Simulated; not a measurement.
A plane-wave DFT run (scalar-relativistic PAW potentials unless the input names others): input and command.

```yaml
crystal:
  lattice:
    - [3.3909761307, 0.0, 0.0]
    - [-1.6954880653, 2.9366714728, 0.0]
    - [0.0, 0.0, 9.3008384952]
  atoms:
    - { symbol: Ta, position: [0.6666666667, 0.3333333333, 0.5] }
    - { symbol: In, position: [0.3333333333, 0.6666666667, 0.0] }
    - { symbol: Se, position: [0.3333333333, 0.6666666667, 0.6810010434] }
    - { symbol: Se, position: [0.3333333333, 0.6666666667, 0.3189989566] }
basis:
  ecutwfc: 500
kpoints:
  mp_grid: { grid: [15, 15, 6] }
hamiltonian:
  xc: gga
scf:
  occupations: { method: gaussian, width: 0.1 }
  max_iter: 75
output:
  forces: true
  eigenvalues: true
  stress: true
```

```bash
dft run input.yaml --threads 1 --pin off --max-ram 2560MiB --backend cpu --events-out ev --progress --plain --runs-dir out
```

What is wrong with this input?

The program refuses it, because of an unknown functional (hamiltonian.xc: "r2scan" → "gga"). With the sound run's settings it is accepted.

Abridged log:
```
Error: YAML parse error: error: line 16 column 7: hamiltonian.xc: unknown variant `gga`, expected one of `lda`, `lda-pw`, `pw92`, `pbe`, `pbesol`, `rpbe`, `revpbe`, `blyp`, `pbe0`, `revpbe0`, `b3lyp`, `b3lyp5`, `hse06`, `wpbeh`, `hiss`, `lc_wpbe`, `cam_b3lyp`, `hf`, `r2scan`, `r2scanh`, `r2scan0`, `r2scan50`
  --> <input>:16:7
   |
14 |   mp_grid: { grid: [15, 15, 6] }
15 | hamiltonian:
16 |   xc: gga
   |       ^ hamiltonian.xc: unknown variant `gga`, expected one of `lda`, `lda-pw`, `pw92`, `pbe`, `pbesol`, `rpbe`, `revpbe`, `blyp`, `pbe0`, `revpbe0`, `b3lyp`, `b3lyp5`, `hse06`, `wpbeh`, `hiss`, `lc_wpbe`, `cam_b3lyp`, `hf`, `r2scan`, `r2scanh`, `r2scan0`, `r2scan50`
17 | scf:
18 |   occupations: { method: gaussian, width: 0.1 }
   |
```